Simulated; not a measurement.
# InCu2 (P6_3/mmc): convergence with k mesh

Aim: find how far k mesh must go before the results for InCu2 settle, at PBEsol. This setting moves, with any that are tied to it; all else stays.

Everything below comes from runs of the program. Logs are shortened: lines on timing, memory, paths and dates and some standing lists are left out, and cuts for length are marked.

### 1 The crystal as given

It takes space group P6_3/mmc (No. 194, hexagonal). Conventional cell: a = 4.294 Å, b = 4.294 Å, c = 5.233 Å, α = 90.00°, β = 90.00°, γ = 120.00°. In (site symmetry -6m2) has 11 Cu at 2.48 to 2.80 Å as nearest neighbours. Around Cu (site symmetry -3m) lie 8 Cu at 2.62 to 2.80 Å and 6 In at 2.80 Å. Around Cu (site symmetry -6m2) lie 5 In at 2.48 to 2.62 Å and 6 Cu at 2.80 Å.

### 2 With k mesh 2 × 2 × 2

The input, input.yaml:

```yaml
crystal:
  lattice:
    - [4.2943, 0.0, 0.0]
    - [-2.14715, 3.7189728915, 0.0]
    - [0.0, 0.0, 5.2328]
  atoms:
    - { symbol: In, position: [0.6666666667, 0.3333333333, 0.25] }
    - { symbol: In, position: [0.3333333333, 0.6666666667, 0.75] }
    - { symbol: Cu, position: [0.0, 0.0, 0.5] }
    - { symbol: Cu, position: [0.0, 0.0, 0.0] }
    - { symbol: Cu, position: [0.6666666667, 0.3333333333, 0.75] }
    - { symbol: Cu, position: [0.3333333333, 0.6666666667, 0.25] }
hamiltonian:
  xc: pbesol
  pseudopotentials: { kind: paw, level: accurate }
kpoints:
  mp_grid: { grid: [2, 2, 2] }
scf:
  occupations: { method: fermi_dirac, width: 0.05 }
output:
  forces: true
  stress: true
  eigenvalues: true
```

Potentials or basis: built-in PAW earlier set.

Run with:

```console
> dft run input.yaml --threads 2 --pin off --max-ram 5632MiB --backend cpu --events-out ev --progress --plain --runs-dir out
```

Run time: 2.4 s. Hardware: 2 threads of Intel Xeon Platinum 8488C (Sapphire Rapids), shared host; peak memory 0.74 GiB.

Results:

- Free energy: -44142.2127 eV
- Pressure: 6.8 GPa
- Band gap on the k mesh: none (metal or under the smearing width)

### 3 With k mesh 3 × 3 × 2

Edit input.yaml of step 2 so:

```diff
@@ -16,3 +16,3 @@
 kpoints:
-  mp_grid: { grid: [2, 2, 2] }
+  mp_grid: { grid: [3, 3, 2] }
 scf:
```

Potentials or basis: built-in PAW earlier set.

Run with:

```console
> dft run input.yaml --threads 2 --pin off --max-ram 5632MiB --backend cpu --events-out ev --progress --plain --runs-dir out
```

Wall time 3.4 s (2 threads of Intel Xeon Platinum 8488C (Sapphire Rapids), shared host); peak memory 0.77 GiB.

Results:

| Quantity | Value |
| --- | --- |
| Free energy | -44142.8897 eV |
| Pressure | 5.6 GPa |
| Band gap on the k mesh | none (metal or under the smearing width) |

### 4 With k mesh 4 × 4 × 3

Edit input.yaml of step 3 so:

```diff
@@ -16,3 +16,3 @@
 kpoints:
-  mp_grid: { grid: [3, 3, 2] }
+  mp_grid: { grid: [4, 4, 3] }
 scf:
```

Run with:

```console
> dft run input.yaml --threads 2 --pin off --max-ram 5632MiB --backend cpu --events-out ev --progress --plain --runs-dir out
```

Run time: 4 s. Hardware: 2 threads of Intel Xeon Platinum 8488C (Sapphire Rapids), shared host; peak memory 0.8 GiB.

Results:

```
Free energy            : -44143.2886 eV
Pressure               : 6.4 GPa
Band gap on the k mesh : none (metal or under the smearing width)
```

### 5 With k mesh 5 × 5 × 4

Edit input.yaml of step 4 so:

```diff
@@ -16,3 +16,3 @@
 kpoints:
-  mp_grid: { grid: [4, 4, 3] }
+  mp_grid: { grid: [5, 5, 4] }
 scf:
```

Run with:

```console
> dft run input.yaml --threads 2 --pin off --max-ram 5632MiB --backend cpu --events-out ev --progress --plain --runs-dir out
```

Run time: 7.5 s. Hardware: 2 threads of Intel Xeon Platinum 8488C (Sapphire Rapids), shared host; peak memory 0.85 GiB.

Results:

```
Free energy            : -44143.0972 eV
Pressure               : 7.1 GPa
Band gap on the k mesh : none (metal or under the smearing width)
```

### 6 With k mesh 7 × 7 × 5

Edit input.yaml of step 5 so:

```diff
@@ -16,3 +16,3 @@
 kpoints:
-  mp_grid: { grid: [5, 5, 4] }
+  mp_grid: { grid: [7, 7, 5] }
 scf:
```

Potentials or basis: built-in PAW earlier set.

Run with:

```console
> dft run input.yaml --threads 2 --pin off --max-ram 5632MiB --backend cpu --events-out ev --progress --plain --runs-dir out
```

Wall time 11 s (2 threads of Intel Xeon Platinum 8488C (Sapphire Rapids), shared host); peak memory 0.94 GiB.

The run converged. Its results:

* Free energy: -44143.1858 eV
* Pressure: 6.9 GPa
* Band gap on the k mesh: none (metal or under the smearing width)

### 7 With k mesh 8 × 8 × 6

Edit input.yaml of step 6 so:

```diff
@@ -16,3 +16,3 @@
 kpoints:
-  mp_grid: { grid: [7, 7, 5] }
+  mp_grid: { grid: [8, 8, 6] }
 scf:
```

Run with:

```console
> dft run input.yaml --threads 2 --pin off --max-ram 5632MiB --backend cpu --events-out ev --progress --plain --runs-dir out
```

It took 18 s on 2 threads of Intel Xeon Platinum 8488C (Sapphire Rapids), shared host; peak memory 1.1 GiB.

Results (log left out):

| Quantity | Value |
| --- | --- |
| Free energy | -44143.1941 eV |
| Pressure | 6.9 GPa |
| Band gap on the k mesh | none (metal or under the smearing width) |

### 8 With k mesh 10 × 10 × 7

Edit input.yaml of step 7 so:

```diff
@@ -16,3 +16,3 @@
 kpoints:
-  mp_grid: { grid: [8, 8, 6] }
+  mp_grid: { grid: [10, 10, 7] }
 scf:
```

Run with:

```console
> dft run input.yaml --threads 2 --pin off --max-ram 5632MiB --backend cpu --events-out ev --progress --plain --runs-dir out
```

Run time: 25 s. Hardware: 2 threads of Intel Xeon Platinum 8488C (Sapphire Rapids), shared host; peak memory 1.3 GiB.

The run converged. Its results:

```yaml
Free_energy: -44143.1962 eV
Pressure: 6.9 GPa
Band_gap_on_the_k_mesh: none (metal or under the smearing width)
```

### 9 With k mesh 12 × 12 × 9

Edit input.yaml of step 8 so:

```diff
@@ -16,3 +16,3 @@
 kpoints:
-  mp_grid: { grid: [10, 10, 7] }
+  mp_grid: { grid: [12, 12, 9] }
 scf:
```

Potentials or basis: built-in PAW earlier set.

Run with:

```console
> dft run input.yaml --threads 2 --pin off --max-ram 5632MiB --backend cpu --events-out ev --progress --plain --runs-dir out
```

Log:

```text
Warning: RAYON_NUM_THREADS=2 ignored (pool sized by the plan → 2); use --threads N
Engine: dft, x86_64-unknown-linux-gnu
Pseudopotentials: kind: paw, level: accurate
Pseudopotential: In, paw, valence charge 21, recommended cutoff 620 eV (normal), In.paw#accurate
Pseudopotential: Cu, paw, valence charge 19, recommended cutoff 1050 eV (high), Cu.paw
Functional definition: PBEsol
  exchange = pbesol_x
  correlation = pbesol_c
Crystal: 6 atoms, lattice volume = 83.570 Å³
Basis set: ecut = 1050 eV, 6411 PW (Γ), exchange–correlation on 96×96×120 points (8 copies of the dense FFT grid, shifted against one another)
Bands: 71, of which v1, the nominal top of the filled ones, is band 59 counted from 1 (58 counted from 0)
Symmetry: 24 space group operations
Space group: P63/mmc (ITA 194), of the structure as read, at distance tolerance 4.4e-5 Å
k-points: 95 of 1296
Non-local potential: In, projectors of the file, l = 0: 3, l = 1: 3, l = 2: 3, l = 3: 2
Non-local potential: Cu, projectors of the file, l = 0: 3, l = 1: 3, l = 2: 3, l = 3: 1, l = 4: 1
PAW form: soft (Blöchl's): semilocal exchange-correlation on the pseudo side does not see the compensation charge
PAW frozen core: In, regenerated for the run's functional, and the local potential with it (the file was generated under x = pbe(κ = 0.804, μ = 0.2195149727645171), c = pbe(β = 0.06672455060314922))
PAW frozen core: Cu, regenerated for the run's functional, and the local potential with it (the file was generated under x = pbe(κ = 0.804, μ = 0.2195149727645171), c = pbe(β = 0.06672455060314922))
PAW one-centre angular grid: In, 590 points (default); XC on 64 Gauss nodes
PAW one-centre angular grid: Cu, 590 points (default); XC on 64 Gauss nodes
Initial density: superposition of atomic densities (chi_scale 0.1, normalization cell, long waves kept (reshape's long-wave potential 0.00 eV rms))
Initial wavefunctions: pseudopotential atomic-orbital guess
[... 12 lines left out ...]
SCF 1 converged in 10 iterations: F = -44143.188902 eV  dr2 = 4.34e-8
SCF converged after 10 iterations
Free energy (F): -44143.188902 eV
Harris-Foulkes:  -44143.188902 eV  (|F-HF|=4.39e-8)
Internal energy: -44143.179970 eV  (E = F + TS)
E sigma→0 (E₀):  -44143.184436 eV
Entropy (-TS):   -0.008932 eV (-1.489 meV/atom)
Fermi energy:    18.295277 eV
--- Per-component energies (eV) ---
  E_band       = -2279.400514
  E_kinetic    = 3158.776712
  E_local      = -26720.120434  (includes V_loc(G=0)·N_el)
  E_nonlocal   = 4806.732412
  E_hartree    = 9610.153520
  E_xc         = -1770.784893
  E_vxc        = -1113.720714  (∫ρ·V_xc dr)
  E_paw        = -13184.775178  (= ΣΔE_a, less E_core_relax)
  E_vpaw       = -1631.396131  (= ΣTr[D̂ρ^β], less what the cores' own moments, if any, meet on the grid)
  E_core_relax = -0.000013  (the energy of the cores' relaxation)
  E_aug_tail   = 0.000538  (compensation charges beyond the density's cutoff)
  E_ewald      = -20044.709541
  E_core_change = 1.546907  (= ΣΔE_core)
  E_smearing   = -0.008932  (= −TS)
  E_closure    = -0.000000  (closes the sum)
  Σ components = -44143.188902   (vs F -44143.188902, Δ=0.00e0)
--- Forces (eV/Å), atoms counted from 1 ---
  atom   1  In     0.00000000     0.00000000     0.00000000
  atom   2  In    -0.00000000    -0.00000000     0.00000000
  atom   3  Cu     0.00000000     0.00000000     0.00000000
  atom   4  Cu     0.00000000    -0.00000000     0.00000000
  atom   5  Cu     0.00000000     0.00000000     0.00000000
  atom   6  Cu     0.00000000    -0.00000000     0.00000000
  max |Σ_I F_I| component: 1.11e-16 eV/Å
--- Stress (GPa, compression-positive) ---
        7.881298       0.000000       0.000000
       -0.000000       7.881298       0.000000
        0.000000       0.000000       4.859205
  P = ⅓ Tr σ = 6.8739 GPa (68.739 kbar)
--- Band table (eV; the first three rows and the last of 95) ---
  k-point 0: bands = ["-97.2308", "-97.2307", "-94.8452", "-94.8452", "-94.5164", "-94.5131", "-55.7575", "-55.7553", "-55.7417", "-55.7417", "-55.7409", "-55.7409", "-52.3840", "-52.3840", "-52.3839", "-52.3839", "-52.3709", "-52.3705", "-52.0521", "-52.0521", "-52.0520", "-52.0487", "-52.0487", "-52.0088", "3.2786", "3.4026", "3.4026", "3.4079", "3.4257", "3.4257", "3.4353", "3.4353", "3.6168", "3.6168", "7.1183", "11.8354", "12.7558", "13.4603", "13.4603", "13.9796", "14.0201", "14.0201", "14.1091", "14.1091", "14.3759", "14.3759", "14.7210", "14.7210", "14.9330", "15.2611", "15.2611", "15.3685", "15.3685", "15.6547", "15.6547", "15.8846", "16.5851", "20.0477", "20.0477", "20.2865", "20.2865", "20.6917", "21.4313", "22.8783", "23.3652", "23.3652", "25.0410", "25.1205", "25.1205", "27.1983", "27.3309"]
  k-point 1: bands = ["-97.2308", "-97.2307", "-94.8452", "-94.8452", "-94.5163", "-94.5132", "-55.7574", "-55.7554", "-55.7417", "-55.7417", "-55.7409", "-55.7409", "-52.3840", "-52.3840", "-52.3839", "-52.3839", "-52.3710", "-52.3706", "-52.0520", "-52.0520", "-52.0507", "-52.0488", "-52.0488", "-52.0101", "3.2864", "3.3872", "3.3872", "3.4085", "3.4301", "3.4301", "3.4483", "3.4483", "3.6157", "3.6157", "7.1917", "11.3496", "13.0554", "13.4666", "13.4666", "13.9565", "13.9565", "14.0025", "14.1525", "14.1525", "14.3441", "14.3441", "14.7782", "14.7782", "14.9101", "15.2652", "15.2652", "15.3593", "15.3593", "15.6376", "15.6376", "15.7498", "17.0098", "20.1089", "20.1089", "20.3737", "20.3737", "20.7215", "21.4580", "22.7166", "23.1643", "23.1643", "24.5593", "24.6705", "24.6705", "27.8707", "27.8823"]
  k-point 2: bands = ["-97.2308", "-97.2307", "-94.8452", "-94.8452", "-94.5160", "-94.5135", "-55.7571", "-55.7555", "-55.7416", "-55.7416", "-55.7410", "-55.7410", "-52.3840", "-52.3840", "-52.3839", "-52.3839", "-52.3711", "-52.3707", "-52.0517", "-52.0517", "-52.0491", "-52.0491", "-52.0469", "-52.0139", "3.3077", "3.3726", "3.3726", "3.4086", "3.4164", "3.4164", "3.4832", "3.4832", "3.6110", "3.6110", "7.4120", "10.5258", "13.4082", "13.4864", "13.4864", "13.8532", "13.8532", "14.0535", "14.1994", "14.1994", "14.2914", "14.2914", "14.8620", "14.9021", "14.9021", "15.2784", "15.2784", "15.3336", "15.3336", "15.5513", "15.5887", "15.5887", "17.9923", "20.2917", "20.2917", "20.6289", "20.6289", "20.8143", "21.5310", "22.3545", "22.6800", "22.6800", "23.7754", "23.8500", "23.8500", "26.3797", "29.0068"]
  k-point 94: bands = ["-97.2307", "-97.2307", "-94.8452", "-94.8452", "-94.5150", "-94.5145", "-55.7562", "-55.7562", "-55.7417", "-55.7415", "-55.7408", "-55.7408", "-52.3846", "-52.3846", "-52.3836", "-52.3836", "-52.3712", "-52.3712", "-52.0507", "-52.0507", "-52.0500", "-52.0500", "-52.0340", "-52.0266", "3.3924", "3.3924", "3.4138", "3.4319", "3.4417", "3.4417", "3.4525", "3.5119", "3.5264", "3.5264", "11.2154", "11.2154", "12.3241", "12.3241", "12.7284", "13.1981", "14.0179", "14.0179", "14.3525", "14.3525", "14.3924", "14.4433", "14.5363", "14.5363", "14.8395", "14.9787", "15.1006", "15.1006", "15.2907", "15.2907", "15.3920", "15.5793", "15.6948", "15.6948", "16.1717", "16.1717", "24.2160", "24.2160", "24.7882", "25.0460", "25.1848", "25.1848", "25.9662", "25.9662", "26.1175", "26.5161", "26.5161"]
```

Wall time 42 s (2 threads of Intel Xeon Platinum 8488C (Sapphire Rapids), shared host); peak memory 1.7 GiB.

Results:

```yaml
Free_energy: -44143.1889 eV
Pressure: 6.9 GPa
Band_gap_on_the_k_mesh: none (metal or under the smearing width)
```

### 10 Summary

| k mesh | energy less the tightest run, at zero smearing (meV/atom) | pressure (GPa) | SCF cycles | CPU time (s) | peak memory (GiB) |
| --- | --- | --- | --- | --- | --- |
| 2 × 2 × 2 | 164.00 | 6.85 | 9 | 4.3 | 0.74 |
| 3 × 3 × 2 | 52.91 | 5.56 | 9 | 6.2 | 0.77 |
| 4 × 4 × 3 | -16.01 | 6.40 | 9 | 7.5 | 0.8 |
| 5 × 5 × 4 | 16.24 | 7.07 | 10 | 14 | 0.85 |
| 7 × 7 × 5 | 0.65 | 6.93 | 10 | 22 | 0.94 |
| 8 × 8 × 6 | -0.86 | 6.93 | 10 | 35 | 1.1 |
| 10 × 10 × 7 | -1.11 | 6.88 | 10 | 49 | 1.3 |
| 12 × 12 × 9 | 0.00 | 6.87 | 10 | 83 | 1.7 |

Against the tightest run, the pressure stays within 0.1 GPa from 7 × 7 × 5 on. Not settled before the last step: the energy (to 1 meV/atom). Meshes of other sizes hit other points, so gaps and Fermi surfaces needn't settle smoothly. The tightest run that finished is the yardstick and may itself not be fully converged.

Caveats: the PAW data sets come from PBE, with cores solved anew for the run's functional, which leaves a small shift of forces and pressure.
